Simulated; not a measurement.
A relaxation computed with an electronic-structure code, from input to last step.

```yaml
crystal:
  lattice:
    - [3.61, 0.0, 0.0]
    - [0.0, 3.62, 0.0]
    - [0.0, 0.0, 7.67]
  atoms:
    - { symbol: Al, position: [0.0, 0.5, 0.07] }
    - { symbol: Al, position: [0.5, 0.0, 0.93] }
    - { symbol: Cl, position: [0.5, 0.5, 0.3] }
    - { symbol: Cl, position: [0.0, 0.0, 0.7] }
    - { symbol: O, position: [0.5, 0.5, 0.94] }
    - { symbol: O, position: [0.0, 0.0, 0.06] }
basis:
  ecutwfc: 420
kpoints:
  mp_grid: { grid: [6, 6, 4] }
hamiltonian:
  xc: pbe
  dispersion: d3bj
scf:
  occupations: { method: gaussian, width: 0.02 }
output:
  forces: true
  stress: true
  eigenvalues: true
relax:
  adjacent_minimum: "off"
  f_tol: 0.01
  max_steps: 40
```

```bash
dft run input.yaml --threads 1 --pin off --max-ram 2560MiB --backend cpu --events-out ev --progress --plain --runs-dir out
```

Method: DFT PBE+D3(BJ), scalar-relativistic, plane waves, PAW.

Of 7 frames 6 are shown, positions in Å and forces in eV/Å; the SCF threshold varies from step to step. The mark taken_back stands on steps that the optimiser undid.

```xyz
6
Lattice="3.6100 0.0000 0.0000 0.0000 3.6200 0.0000 0.0000 0.0000 7.6700" Properties=species:S:1:pos:R:3:forces:R:3 pbc="T T T" step=1 free_energy_over_end_meV_per_atom=165.74
Al    0.0000    1.8100    0.5369    0.0000    0.0000    2.8204
Al    1.8050    0.0000    7.1331    0.0000    0.0000   -2.8204
Cl    1.8050    1.8100    2.3010    0.0000    0.0000   -0.4516
Cl    0.0000    0.0000    5.3690    0.0000    0.0000    0.4516
O     1.8050    1.8100    7.2098    0.0000    0.0000    0.5668
O     0.0000    0.0000    0.4602    0.0000    0.0000   -0.5668
6
Lattice="3.6100 0.0000 0.0000 0.0000 3.6200 0.0000 0.0000 0.0000 7.6700" Properties=species:S:1:pos:R:3:forces:R:3 pbc="T T T" step=2 free_energy_over_end_meV_per_atom=80.42
Al    0.0000    1.8100    0.6359    0.0000    0.0000    2.1627
Al    1.8050    0.0000    7.0341    0.0000    0.0000   -2.1627
Cl    1.8050    1.8100    2.3198    0.0000    0.0000   -0.1606
Cl    0.0000    0.0000    5.3502    0.0000    0.0000    0.1606
O     1.8050    1.8100    7.2321    0.0000    0.0000    0.4403
O     0.0000    0.0000    0.4379    0.0000    0.0000   -0.4403
6
Lattice="3.6100 0.0000 0.0000 0.0000 3.6200 0.0000 0.0000 0.0000 7.6700" Properties=species:S:1:pos:R:3:forces:R:3 pbc="T T T" step=3 free_energy_over_end_meV_per_atom=1.54
Al    0.0000    1.8100    0.8306    0.0000    0.0000   -0.0586
Al    1.8050    0.0000    6.8394    0.0000    0.0000    0.0586
Cl    1.8050    1.8100    2.3906    0.0000    0.0000    0.2749
Cl    0.0000    0.0000    5.2794    0.0000    0.0000   -0.2749
O     1.8050    1.8100    7.2750    0.0000    0.0000   -0.1120
O     0.0000    0.0000    0.3950    0.0000    0.0000    0.1120
6
Lattice="3.6100 0.0000 0.0000 0.0000 3.6200 0.0000 0.0000 0.0000 7.6700" Properties=species:S:1:pos:R:3:forces:R:3 pbc="T T T" step=4 free_energy_over_end_meV_per_atom=2.38 taken_back
Al    0.0000    1.8100    0.8561    0.0000    0.0000    0.0364
Al    1.8050    0.0000    6.8139    0.0000    0.0000   -0.0364
Cl    1.8050    1.8100    2.4551    0.0000    0.0000   -0.2576
Cl    0.0000    0.0000    5.2149    0.0000    0.0000    0.2576
O     1.8050    1.8100    7.2412    0.0000    0.0000    0.2407
O     0.0000    0.0000    0.4288    0.0000    0.0000   -0.2407
6
Lattice="3.6100 0.0000 0.0000 0.0000 3.6200 0.0000 0.0000 0.0000 7.6700" Properties=species:S:1:pos:R:3:forces:R:3 pbc="T T T" step=5 free_energy_over_end_meV_per_atom=0.06
Al    0.0000    1.8100    0.8377    0.0000    0.0000    0.0110
Al    1.8050    0.0000    6.8323    0.0000    0.0000   -0.0110
Cl    1.8050    1.8100    2.4229    0.0000    0.0000    0.0122
Cl    0.0000    0.0000    5.2471    0.0000    0.0000   -0.0122
O     1.8050    1.8100    7.2749    0.0000    0.0000   -0.0485
O     0.0000    0.0000    0.3951    0.0000    0.0000    0.0485
6
Lattice="3.6100 0.0000 0.0000 0.0000 3.6200 0.0000 0.0000 0.0000 7.6700" Properties=species:S:1:pos:R:3:forces:R:3 pbc="T T T" step=7 free_energy_over_end_meV_per_atom=0.00
Al    0.0000    1.8100    0.8404    0.0000    0.0000   -0.0027
Al    1.8050    0.0000    6.8296    0.0000    0.0000    0.0027
Cl    1.8050    1.8100    2.4241    0.0000    0.0000    0.0007
Cl    0.0000    0.0000    5.2459    0.0000    0.0000   -0.0007
O     1.8050    1.8100    7.2689    0.0000    0.0000   -0.0038
O     0.0000    0.0000    0.4011    0.0000    0.0000    0.0038
```

The run took 48 s on 1 thread of Arm Neoverse V1, on a shared host, peak memory 0.39 GiB.